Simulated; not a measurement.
Input and output for LaAs: DFT, PBE, all-electron LAPW, scalar-relativistic.

The cell is entry 1527913 of the Crystallography Open Database, unrelaxed.

Command: `dft run input.yaml --threads 1 --pin off --max-ram 2048MiB --backend cpu --events-out ev --progress --plain --runs-dir out` It took 4.6 s on 1 thread of Intel(R) Xeon(R) 6975P-C (Granite Rapids), on a shared host, peak memory 0.33 GiB.

```yaml
crystal:
  lattice:
    - [0.0, 3.0755, 3.0755]
    - [3.0755, 0.0, 3.0755]
    - [3.0755, 3.0755, 0.0]
  atoms:
    - { symbol: La, position: [0.5, 0.5, 0.5] }
    - { symbol: As, position: [0.0, 0.0, 0.0] }
kpoints:
  mp_grid: { grid: [9, 9, 9] }
scf:
  occupations: { method: fermi_dirac, width: 0.05 }
hamiltonian:
  xc: pbe
  pseudopotentials: { kind: all_electron, lapw: { basis_error: 0.001 } }
output:
  forces: true
  stress: true
  eigenvalues: true
  populations: true
```

Output:

```
La: projections on atomic orbitals take those of the free atom 1s2 2s2 2p6 3s2 3p6 3d10 4s2 4p6 4d10 4f0 5s2 5p6 5d1 6s2, of charge +0.00 (hamiltonian.pseudopotentials.projection_atoms)
As: projections on atomic orbitals take those of the free atom 1s2 2s2 2p6 3s2 3p6 3d10 4s2 4p3, of charge +0.00 (hamiltonian.pseudopotentials.projection_atoms)
LAPW: plane waves up to 6.689 Å⁻¹, error target 1.0e-3 eV per atom; small_component_spin mean_spin; As in spheres of 1.517 Å, 23 of its electrons in bands, Dirac shells []; La in spheres of 1.558 Å, 29 of its electrons in bands, Dirac shells [] (how accurate: hamiltonian.pseudopotentials.lapw.basis_error, Limitations)
Engine: dft
Pseudopotentials: kind: all_electron
Pseudopotential: La, LAPW, valence charge 29, lapw/all_electron/scalar/gaussian/La, Koelling and Harmon's equation, gaussian nucleus
Pseudopotential: As, LAPW, valence charge 23, lapw/all_electron/scalar/gaussian/As, Koelling and Harmon's equation, gaussian nucleus
Functional definition: PBE
  parameter kappa = 0.804
  parameter beta = 0.06672455060314922
  exchange = pbe_x(kappa = kappa, mu = beta*pi^2/3)
  correlation = pbe_c(beta = beta)
Crystal: 2 atoms, lattice volume = 58.180 Å³
Basis set: ecut = 170.44628856583685 eV, 283 PW (Γ), exchange–correlation at level 2
Bands: 32, of which v1, the nominal top of the filled ones, is band 26 counted from 1 (25 counted from 0)
Symmetry: 48 space group operations
Space group: Fm-3m (ITA 225), of the structure as read, at distance tolerance 3.9e-5 Å
k-points: 35 of 729
Non-local potential: La, projectors of the file, none
Non-local potential: As, projectors of the file, none
Initial density: superposition of atomic densities (chi_scale 0.1, normalization cell, long waves kept (reshape's long-wave potential 0.00 eV rms))
Initial wavefunctions: plane waves of lowest kinetic energy (no species holds an atomic orbital)
Functional: x = pbe(κ = 0.804, μ = 0.2195149727645171), c = pbe(β = 0.06672455060314922)
iter 1 solved again at ethr=1.56e-3 eV; its pass at ethr=1.00e-1 eV (dr2=8.12e-1 eV) is discarded
SCF iter   1: F=—  HF=-292635.438856 eV  |F-HF|=—  |Δ(HF+E_count)|=         —  Δρ=2.51e-2  dr2=8.12e-1  ethr=1.56e-3  ⟨swp⟩=2.0  Hψ=7051  notcnv=0
preconditioner: auto → none  [insulator: Δε(μ)=0.218 eV  Ē_g=11.321 eV  σ=0.050 eV  W_gap=0.79  n_scr=14 (ndim 8)  ℏωp=18.2 eV  f_vac=0.000  D(μ)=0.05/eV (n_scr^D=0)  ε∞_Penn≈3.6]
iter 2 solved again at ethr=4.52e-5 eV; its pass at ethr=1.56e-3 eV (dr2=2.35e-2 eV) is discarded
SCF iter   2: F=—  HF=-292635.279419 eV  |F-HF|=—  |Δ(HF+E_count)|=   1.59e-1  Δρ=5.80e-3  dr2=2.35e-2  ethr=4.52e-5  ⟨swp⟩=2.0  Hψ=6082  notcnv=0
SCF iter   3: F=—  HF=-292635.255344 eV  |F-HF|=—  |Δ(HF+E_count)|=   2.41e-2  Δρ=4.82e-3  dr2=2.67e-2  ethr=4.51e-5  ⟨swp⟩=2.9  Hψ=3732  notcnv=0
SCF iter   4: F=—  HF=-292635.255422 eV  |F-HF|=—  |Δ(HF+E_count)|=         —  Δρ=2.36e-3  dr2=6.30e-3  ethr=4.51e-5  ⟨swp⟩=2.0  Hψ=3429  notcnv=0
the basis was enlarged: its passes take 141.7 KiB over the memory plan, 1 of 1 planned eigensolver slots
SCF iter   5: F=—  HF=-292635.255649 eV  |F-HF|=—  |Δ(HF+E_count)|=   2.28e-4  Δρ=5.54e-4  dr2=3.32e-4  ethr=1.21e-5  ⟨swp⟩=2.0  Hψ=3434  notcnv=0
SCF iter   6: F=—  HF=-292635.255696 eV  |F-HF|=—  |Δ(HF+E_count)|=   4.65e-5  Δρ=7.94e-5  dr2=5.66e-6  ethr=6.39e-7  ⟨swp⟩=2.0  Hψ=3433  notcnv=0
SCF iter   7: F=-292635.255697 eV  HF=-292635.255697 eV  |F-HF|=8.13e-8  |Δ(HF+E_count)|=   8.32e-7  Δρ=8.05e-6  dr2=2.57e-8  ethr=1.09e-8  ⟨swp⟩=2.9  Hψ=3501  notcnv=0
SCF 1 converged in 7 iterations: F = -292635.255697 eV  dr2 = 2.57e-8
SCF converged after 7 iterations
Free energy (F): -292635.255697 eV
Harris-Foulkes:  -292635.255697 eV  (|F-HF|=8.13e-8)
Internal energy: -292635.253991 eV  (E = F + TS)
E sigma→0 (E₀):  -292635.254844 eV
Entropy (-TS):   -0.001706 eV (-0.853 meV/atom)
Fermi energy:    12.125510 eV
--- Per-component energies (eV) ---
  E_band       = -3659.171046
  E_kinetic    = 309729.424334
  E_xc         = -7833.611814
  E_electrostatic = -594531.066511  (all electrons and nuclei)
  E_smearing   = -0.001706  (= −TS)
  E_closure    = 0.000000  (closes the sum)
  E_atoms      = -292622.615334  (free atoms, spherical and without spin; not in F)
  Σ components = -292635.255697   (vs F -292635.255697, Δ=0.00e0)
  Basis errors (estimates in eV, not in F): energy 4.1e-4 per atom: plane waves 3.7e-4 (2.0e-4 summed), levels above the bands 2.9e-25, relativity 2.7e-8, radial functions 3.9e-5, core shells 7.3e-11; eigenvalues (radial functions only) 1.4e-6; not estimated: angular momenta, meshes, grids; target (lapw.basis_error) 1.0e-3; muffin-tin radii As 1.517 Å, La 1.558 Å
--- Forces (eV/Å), atoms counted from 1 ---
  atom   1  La     0.00000000    -0.00000000     0.00000000
  atom   2  As    -0.00000000    -0.00000000     0.00000000
  max |Σ_I F_I| component: 7.03e-30 eV/Å
--- Stress (GPa, compression-positive) ---
        1.460100      -0.000000       0.000000
       -0.000000       1.460100      -0.000000
        0.000000      -0.000000       1.460100
  P = ⅓ Tr σ = 1.4601 GPa (14.601 kbar)
--- Band table (eV; the first three rows and the last of 35) ---
  k-point 0: bands = ["-246.6909", "-180.2746", "-180.2746", "-180.2746", "-171.4236", "-114.7950", "-114.7950", "-114.7950", "-84.2748", "-84.2748", "-84.2748", "-84.2537", "-84.2537", "-21.8458", "-21.8458", "-21.8346", "-21.8346", "-21.8346", "-19.9071", "-3.4667", "-3.4667", "-3.4667", "2.2603", "12.2355", "12.2355", "12.2355", "13.7948", "13.7948", "13.7948", "14.4986", "14.6707", "14.6707"]
  k-point 1: bands = ["-246.6909", "-180.2746", "-180.2746", "-180.2746", "-171.4236", "-114.7950", "-114.7950", "-114.7950", "-84.2748", "-84.2748", "-84.2748", "-84.2537", "-84.2537", "-21.8459", "-21.8459", "-21.8346", "-21.8345", "-21.8345", "-19.9027", "-3.5459", "-3.4706", "-3.4706", "2.4091", "11.6152", "11.8719", "11.8719", "13.7842", "13.9490", "13.9490", "14.6562", "14.7743", "14.7743"]
  k-point 2: bands = ["-246.6909", "-180.2746", "-180.2746", "-180.2746", "-171.4236", "-114.7950", "-114.7950", "-114.7950", "-84.2748", "-84.2748", "-84.2748", "-84.2537", "-84.2537", "-21.8459", "-21.8459", "-21.8345", "-21.8344", "-21.8344", "-19.8915", "-3.7342", "-3.4802", "-3.4802", "2.7870", "10.5304", "11.2412", "11.2412", "13.8408", "14.2788", "14.2788", "14.8394", "14.8456", "14.8456"]
  k-point 34: bands = ["-246.6909", "-180.2746", "-180.2746", "-180.2746", "-171.4236", "-114.7950", "-114.7950", "-114.7950", "-84.2748", "-84.2748", "-84.2748", "-84.2537", "-84.2537", "-21.8495", "-21.8459", "-21.8344", "-21.8343", "-21.8340", "-19.8533", "-3.8094", "-3.7293", "-3.6460", "2.9950", "10.3223", "10.9383", "11.0247", "13.9940", "14.3690", "14.7906", "14.7928", "14.8679", "14.9309"]
--- Löwdin populations: 2 sites ---
  site symbol       q [e]
     0     La     56.5405
     1     As     33.4365
  spilling = 0.000255 (of n_electrons = 90.000000)
```

populations.tsv:

```
# site	symbol	l	j	q
# orbitals = lowdin
# n_electrons = 90.000000
# spilling = 0.000255
# projection_atom_La: 1s2 2s2 2p6 3s2 3p6 3d10 4s2 4p6 4d10 4f0 5s2 5p6 5d1 6s2
# projection_atom_As: 1s2 2s2 2p6 3s2 3p6 3d10 4s2 4p3
0	La	0_1S	-	2.000000
0	La	0_2S	-	1.999985
0	La	0_3S	-	1.999788
0	La	0_4S	-	1.997601
0	La	0_5S	-	1.959917
0	La	0_6S	-	0.424834
0	La	1_2P	-	6.000000
0	La	1_3P	-	5.999998
0	La	1_4P	-	5.999831
0	La	1_5P	-	5.973759
0	La	2_3D	-	10.000000
0	La	2_4D	-	9.999897
0	La	2_5D	-	2.008783
0	La	3_4F	-	0.176155
1	As	0_1S	-	1.999990
1	As	0_2S	-	1.999501
1	As	0_3S	-	1.989239
1	As	0_4S	-	1.575517
1	As	1_2P	-	5.999993
1	As	1_3P	-	5.997861
1	As	1_4P	-	3.876568
1	As	2_3D	-	9.997799
```

Next run (one bond, the shortest of the undistorted cell, set to 3.383 Å), as changes to the input before:

```diff
   atoms:
-    - { symbol: La, position: [0.5, 0.5, 0.5] }
-    - { symbol: As, position: [0.0, 0.0, 0.0] }
+    - { symbol: La, position: [0.525, 0.525, 0.475] }
+    - { symbol: As, position: [-0.025, -0.025, 0.025] }
 kpoints:
```

Command: `dft run input.yaml --threads 1 --pin off --max-ram 2048MiB --backend cpu --events-out ev --progress --plain --runs-dir out` It took 18 s on 1 thread of Intel(R) Xeon(R) 6975P-C (Granite Rapids), with other jobs on the host, peak memory 0.41 GiB.

Results part of the output:

```
SCF 1 converged in 8 iterations: F = -292635.073485 eV  dr2 = 4.70e-9
SCF converged after 8 iterations
Free energy (F): -292635.073485 eV
Harris-Foulkes:  -292635.073485 eV  (|F-HF|=8.27e-9)
Internal energy: -292635.072473 eV  (E = F + TS)
E sigma→0 (E₀):  -292635.072979 eV
Entropy (-TS):   -0.001011 eV (-0.506 meV/atom)
Fermi energy:    12.086058 eV
--- Per-component energies (eV) ---
  E_band       = -3658.293944
  E_kinetic    = 309731.078844
  E_xc         = -7833.975195
  E_electrostatic = -594532.176123  (all electrons and nuclei)
  E_smearing   = -0.001011  (= −TS)
  E_closure    = 0.000000  (closes the sum)
  E_atoms      = -292622.615334  (free atoms, spherical and without spin; not in F)
  Σ components = -292635.073485   (vs F -292635.073485, Δ=0.00e0)
  Basis errors (estimates in eV, not in F): energy 5.1e-4 per atom: plane waves 4.7e-4 (2.7e-4 summed), levels above the bands 5.4e-26, relativity 3.4e-8, radial functions 4.0e-5, core shells 6.0e-10; eigenvalues (radial functions only) 9.1e-7; not estimated: angular momenta, meshes, grids; target (lapw.basis_error) 1.0e-3; muffin-tin radii As 1.383 Å, La 1.385 Å
--- Forces (eV/Å), atoms counted from 1 ---
  atom   1  La    -0.00000000     0.00000000    -1.43209231
  atom   2  As     0.00000000     0.00000000     1.43207424
  max |Σ_I F_I| component: 1.81e-5 eV/Å
--- Stress (GPa, compression-positive) ---
        0.784169       0.000000       0.000000
        0.000000       0.784169       0.000000
        0.000000       0.000000       7.967007
  P = ⅓ Tr σ = 3.1784 GPa (31.784 kbar)
--- Band table (eV; the first three rows and the last of 75) ---
  k-point 0: bands = ["-246.6266", "-180.2166", "-180.2166", "-180.2007", "-171.4314", "-114.8058", "-114.8058", "-114.7980", "-84.2202", "-84.2097", "-84.2097", "-84.2005", "-84.1857", "-21.8584", "-21.8576", "-21.8479", "-21.8446", "-21.8446", "-19.8820", "-3.5193", "-3.4435", "-3.4435", "2.2871", "11.8934", "11.8934", "11.9349", "13.8210", "14.0423", "14.0423", "14.5347", "14.6919", "14.7487"]
  k-point 1: bands = ["-246.6266", "-180.2166", "-180.2166", "-180.2007", "-171.4314", "-114.8058", "-114.8058", "-114.7980", "-84.2202", "-84.2097", "-84.2097", "-84.2005", "-84.1857", "-21.8584", "-21.8578", "-21.8479", "-21.8446", "-21.8445", "-19.8773", "-3.5744", "-3.4730", "-3.4480", "2.4343", "11.2686", "11.6543", "11.8729", "13.7932", "13.9983", "14.0523", "14.6867", "14.8065", "14.8111"]
  k-point 2: bands = ["-246.6266", "-180.2166", "-180.2166", "-180.2007", "-171.4314", "-114.8058", "-114.8058", "-114.7980", "-84.2202", "-84.2097", "-84.2097", "-84.2005", "-84.1857", "-21.8585", "-21.8582", "-21.8478", "-21.8445", "-21.8444", "-19.8653", "-3.7546", "-3.4943", "-3.4593", "2.8058", "10.3639", "11.1571", "11.3325", "13.8028", "14.2608", "14.2857", "14.8488", "14.8833", "14.8940"]
  k-point 74: bands = ["-246.6266", "-180.2166", "-180.2166", "-180.2007", "-171.4314", "-114.8058", "-114.8058", "-114.7980", "-84.2202", "-84.2097", "-84.2097", "-84.2005", "-84.1857", "-21.8643", "-21.8581", "-21.8481", "-21.8439", "-21.8439", "-19.8216", "-3.9607", "-3.6465", "-3.6035", "2.7773", "11.1445", "11.3347", "11.7392", "12.5524", "14.7127", "14.7582", "14.8787", "14.8824", "14.9787"]
--- Löwdin populations: 2 sites ---
  site symbol       q [e]
     0     La     56.5632
     1     As     33.4135
  spilling = 0.000259 (of n_electrons = 90.000000)
```

Next run (one bond, the shortest of the undistorted cell, set to 2.891 Å), as changes to the input before:

```diff
   atoms:
-    - { symbol: La, position: [0.525, 0.525, 0.475] }
-    - { symbol: As, position: [-0.025, -0.025, 0.025] }
+    - { symbol: La, position: [0.485, 0.485, 0.515] }
+    - { symbol: As, position: [0.015, 0.015, -0.015] }
 kpoints:
```

Results part of the output:

```
SCF 1 converged in 8 iterations: F = -292635.200300 eV  dr2 = 4.28e-9
SCF converged after 8 iterations
Free energy (F): -292635.200300 eV
Harris-Foulkes:  -292635.200300 eV  (|F-HF|=7.45e-9)
Internal energy: -292635.199398 eV  (E = F + TS)
E sigma→0 (E₀):  -292635.199849 eV
Entropy (-TS):   -0.000901 eV (-0.451 meV/atom)
Fermi energy:    12.139473 eV
--- Per-component energies (eV) ---
  E_band       = -3658.871934
  E_kinetic    = 309729.956716
  E_xc         = -7833.738011
  E_electrostatic = -594531.418104  (all electrons and nuclei)
  E_smearing   = -0.000901  (= −TS)
  E_closure    = 0.000000  (closes the sum)
  E_atoms      = -292622.615334  (free atoms, spherical and without spin; not in F)
  Σ components = -292635.200300   (vs F -292635.200300, Δ=0.00e0)
  Basis errors (estimates in eV, not in F): energy 4.9e-4 per atom: plane waves 4.5e-4 (2.5e-4 summed), levels above the bands 2.8e-25, relativity 2.1e-8, radial functions 3.5e-5, core shells 2.3e-10; eigenvalues (radial functions only) 5.7e-7; not estimated: angular momenta, meshes, grids; target (lapw.basis_error) 1.0e-3; muffin-tin radii As 1.441 Å, La 1.450 Å
--- Forces (eV/Å), atoms counted from 1 ---
  atom   1  La     0.00000000     0.00000000     0.67650744
  atom   2  As    -0.00000000     0.00000000    -0.67648548
  max |Σ_I F_I| component: 2.20e-5 eV/Å
--- Stress (GPa, compression-positive) ---
        1.145131       0.000000       0.000000
        0.000000       1.145131       0.000000
        0.000000       0.000000       3.739035
  P = ⅓ Tr σ = 2.0098 GPa (20.098 kbar)
--- Band table (eV; the first three rows and the last of 75) ---
  k-point 0: bands = ["-246.6694", "-180.2553", "-180.2553", "-180.2495", "-171.4255", "-114.7986", "-114.7986", "-114.7938", "-84.2567", "-84.2528", "-84.2528", "-84.2361", "-84.2308", "-21.8504", "-21.8479", "-21.8395", "-21.8367", "-21.8367", "-19.8985", "-3.4830", "-3.4593", "-3.4593", "2.2692", "12.0995", "12.0995", "12.1142", "13.8028", "13.8972", "13.8972", "14.5109", "14.6767", "14.7051"]
  k-point 1: bands = ["-246.6694", "-180.2553", "-180.2553", "-180.2495", "-171.4255", "-114.7986", "-114.7986", "-114.7938", "-84.2567", "-84.2528", "-84.2528", "-84.2361", "-84.2308", "-21.8505", "-21.8479", "-21.8395", "-21.8367", "-21.8367", "-19.8940", "-3.5513", "-3.4746", "-3.4634", "2.4174", "11.4551", "11.7903", "11.9068", "13.7828", "13.9619", "13.9891", "14.6656", "14.7842", "14.7875"]
  k-point 2: bands = ["-246.6694", "-180.2553", "-180.2553", "-180.2495", "-171.4255", "-114.7986", "-114.7986", "-114.7938", "-84.2567", "-84.2528", "-84.2528", "-84.2361", "-84.2308", "-21.8505", "-21.8482", "-21.8394", "-21.8366", "-21.8366", "-19.8826", "-3.7394", "-3.4857", "-3.4736", "2.7929", "10.4618", "11.2110", "11.2850", "13.8260", "14.2692", "14.2814", "14.8377", "14.8578", "14.8654"]
  k-point 74: bands = ["-246.6694", "-180.2553", "-180.2553", "-180.2495", "-171.4255", "-114.7986", "-114.7986", "-114.7938", "-84.2567", "-84.2528", "-84.2528", "-84.2361", "-84.2308", "-21.8535", "-21.8502", "-21.8396", "-21.8361", "-21.8361", "-19.8410", "-3.8977", "-3.6605", "-3.6151", "2.7268", "11.0544", "11.3288", "11.7332", "12.5519", "14.7386", "14.7431", "14.8507", "14.8562", "14.9476"]
--- Löwdin populations: 2 sites ---
  site symbol       q [e]
     0     La     56.5488
     1     As     33.4282
  spilling = 0.000255 (of n_electrons = 90.000000)
```

Next run (one bond, the shortest of the undistorted cell, set to 2.522 Å), as changes to the input before:

```diff
   atoms:
-    - { symbol: La, position: [0.485, 0.485, 0.515] }
-    - { symbol: As, position: [0.015, 0.015, -0.015] }
+    - { symbol: La, position: [0.455, 0.455, 0.545] }
+    - { symbol: As, position: [0.045, 0.045, -0.045] }
 kpoints:
```

Results part of the output:

```
SCF 1 converged in 8 iterations: F = -292634.431815 eV  dr2 = 9.91e-9
SCF converged after 8 iterations
Free energy (F): -292634.431815 eV
Harris-Foulkes:  -292634.431815 eV  (|F-HF|=2.10e-9)
Internal energy: -292634.430791 eV  (E = F + TS)
E sigma→0 (E₀):  -292634.431303 eV
Entropy (-TS):   -0.001024 eV (-0.512 meV/atom)
Fermi energy:    12.165442 eV
--- Per-component energies (eV) ---
  E_band       = -3655.861317
  E_kinetic    = 309735.837985
  E_xc         = -7834.936425
  E_electrostatic = -594535.332351  (all electrons and nuclei)
  E_smearing   = -0.001024  (= −TS)
  E_closure    = 0.000000  (closes the sum)
  E_atoms      = -292622.615334  (free atoms, spherical and without spin; not in F)
  Σ components = -292634.431815   (vs F -292634.431815, Δ=0.00e0)
  Basis errors (estimates in eV, not in F): energy 5.5e-4 per atom: plane waves 5.1e-4 (2.9e-4 summed), levels above the bands 2.0e-26, relativity 2.6e-8, radial functions 4.4e-5, core shells 1.1e-9; eigenvalues (radial functions only) 1.0e-6; not estimated: angular momenta, meshes, grids; target (lapw.basis_error) 1.0e-3; muffin-tin radii As 1.256 Å, La 1.266 Å
--- Forces (eV/Å), atoms counted from 1 ---
  atom   1  La     0.00000000     0.00000000     4.10637501
  atom   2  As    -0.00000000     0.00000000    -4.10635469
  max |Σ_I F_I| component: 2.03e-5 eV/Å
--- Stress (GPa, compression-positive) ---
        0.067839       0.000000       0.000000
        0.000000       0.067839       0.000000
        0.000000       0.000000      24.654313
  P = ⅓ Tr σ = 8.2633 GPa (82.633 kbar)
--- Band table (eV; the first three rows and the last of 75) ---
  k-point 0: bands = ["-246.4347", "-180.0383", "-180.0383", "-179.9924", "-171.4734", "-114.8467", "-114.8467", "-114.8452", "-84.0502", "-84.0333", "-84.0227", "-84.0227", "-83.9904", "-21.9308", "-21.9001", "-21.8995", "-21.8995", "-21.8911", "-19.8103", "-3.7032", "-3.3707", "-3.3707", "2.3808", "11.3431", "11.3431", "11.5553", "13.9014", "14.3897", "14.3897", "14.6264", "14.7651", "14.8268"]
  k-point 1: bands = ["-246.4347", "-180.0383", "-180.0383", "-179.9924", "-171.4734", "-114.8467", "-114.8467", "-114.8452", "-84.0502", "-84.0333", "-84.0227", "-84.0227", "-83.9904", "-21.9312", "-21.9001", "-21.8995", "-21.8995", "-21.8911", "-19.8049", "-3.7480", "-3.4134", "-3.3766", "2.5255", "10.8695", "11.2377", "11.6181", "13.8700", "14.1800", "14.2336", "14.7867", "14.8928", "14.9185"]
  k-point 2: bands = ["-246.4347", "-180.0383", "-180.0383", "-179.9924", "-171.4734", "-114.8467", "-114.8467", "-114.8452", "-84.0502", "-84.0333", "-84.0227", "-84.0227", "-83.9904", "-21.9323", "-21.9002", "-21.8995", "-21.8993", "-21.8910", "-19.7914", "-3.8881", "-3.4819", "-3.3915", "2.8872", "10.1384", "10.9582", "11.3620", "13.7725", "14.2926", "14.3105", "14.9381", "15.0055", "15.0065"]
  k-point 74: bands = ["-246.4347", "-180.0383", "-180.0383", "-179.9924", "-171.4734", "-114.8467", "-114.8467", "-114.8452", "-84.0502", "-84.0333", "-84.0227", "-84.0227", "-83.9904", "-21.9407", "-21.8998", "-21.8988", "-21.8987", "-21.8913", "-19.7403", "-4.2223", "-3.5853", "-3.5462", "2.9882", "11.3270", "11.4893", "11.7461", "12.5495", "14.5596", "14.8580", "14.9853", "14.9892", "15.1134"]
--- Löwdin populations: 2 sites ---
  site symbol       q [e]
     0     La     56.6241
     1     As     33.3497
  spilling = 0.000291 (of n_electrons = 90.000000)
```

Spin–orbit coupling is left out, which matters for the heavy atoms.
